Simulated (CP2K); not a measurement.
Runs of CP2K 2026.2 on TaC. It takes space group Fm-3m (No. 225, cubic). Conventional cell: a = 4.446 Å, b = 4.446 Å, c = 4.446 Å, α = 90.00°, β = 90.00°, γ = 90.00°. Around Ta (site symmetry m-3m) lie 6 C at 2.22 Å. C (site symmetry m-3m) is surrounded by 6 Ta at 2.22 Å. 

| potentials or basis | ADDED_MOS | gap on the mesh (eV) | pressure (GPa) |
| --- | --- | --- | --- |
| POTENTIAL_UZH Ta GTH-PBE-q13, C GTH-PBE-q4; TZVP-MOLOPT-PBE-GTH basis | [13] | none | 3.1 |
| POTENTIAL_UZH Ta GTH-PBE-q13, C GTH-PBE-q4; TZV2P-MOLOPT-PBE-GTH basis | [13] | none | (a) |
| POTENTIAL_UZH Ta GTH-PBE-q13, C GTH-PBE-q4; DZVP-MOLOPT-PBE-GTH basis | [13] | none | 3.2 |
| GTH_POTENTIALS Ta GTH-PBE-q13, C GTH-PBE-q4; SZV-MOLOPT-SR-GTH basis | [5] | none | (b) |
| GTH_POTENTIALS Ta GTH-PBE-q13, C GTH-PBE-q4; TZVP-MOLOPT-SR-GTH, TZVP-MOLOPT-GTH basis | [13] | none | 2.5 |

Alike in all rows: task atomic charges; level PBE; no spin polarisation; cell as given; k mesh 10 × 10 × 10; smearing fermi-dirac 0.05 eV.

Task: Fill in the values left out.

Result: (a) 2.9; (b) -11.1.

Caveats: the basis of atomic orbitals isn't converged, which shifts pressures, moduli and gaps; a minimal basis gives rough bond lengths, pressures and levels (some runs).

A k mesh can miss the band edges, and the runs leave out spin-orbit coupling on Ta.

A gap of «none» marks a metal or a gap under the smearing width.

Timing: 5 timed runs behind this (inputs of 2 atoms) took 15 s to 2.1 min of wall time each (median 79 s), on one thread of Arm Neoverse V2. Launch command: `OMP_NUM_THREADS=1 cp2k.psmp -i tac_charges.inp -o tac_charges.out`. The hosts were shared, so the times are rough.
